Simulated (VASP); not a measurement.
**InHg under changes of volume**

One of the cells (24.831 Å³/atom); the others are scaled copies at fixed shape and fractional positions:

```xyz
2
Lattice="1.8079 1.0438 4.3862 -1.8079 1.0438 4.3862 0.0000 -2.0876 4.3862" Properties=species:S:1:pos:R:3 pbc="T T T"
Hg    0.0000    0.0000    0.0000
In    0.0000    0.0000    6.5793
```

| Property | Result |
| --- | --- |
| Program | VASP 6.6.1 |
| Functional | PBE |
| Potentials or basis | VASP PAW PBE potentials, release 64 (Hg, In_d) |
| Cutoff | 520 eV |
| k mesh | 9 × 9 × 9 |
| Occupations | fermi-dirac, width 0.05 eV |
| Spin | no spin polarisation |

| volume (Å³/atom) | energy over the lowest point (meV/atom) | pressure (GPa) |
| --- | --- | --- |
| 22.883 | 87.98 | 8.4 |
| 23.370 | 64.54 | 6.9 |
| 23.857 | ? | ? |
| 24.831 | 16.79 | 3.6 |
| 25.318 | 7.08 | 2.7 |
| 25.805 | 0.00 | 1.9 |

Task: What does the run at 23.857 Å³/atom give?

Result: Energy over the lowest point 45.27 meV/atom; pressure 5.7 GPa.

Worked out: A Birch-Murnaghan fit of order 3 (a polynomial in V^(-2/3)) to the other rows has no minimum within the range. It gives 45.14 meV/atom at 23.857 Å³/atom, against the run's 45.27, and -dE/dV = 5.8 GPa, against 5.7.

Energies are extrapolated to zero smearing.

Time and hardware: 6 timed runs behind this (PBE equation of state; inputs of 2 atoms) needed 48 s to 1.8 min of wall time each (median 74 s), on one MPI rank of Intel Xeon Platinum 8559C (Emerald Rapids). Launch command: `mpirun -np 1 vasp_std > vasp.out`. The hosts were shared, so the times are rough.
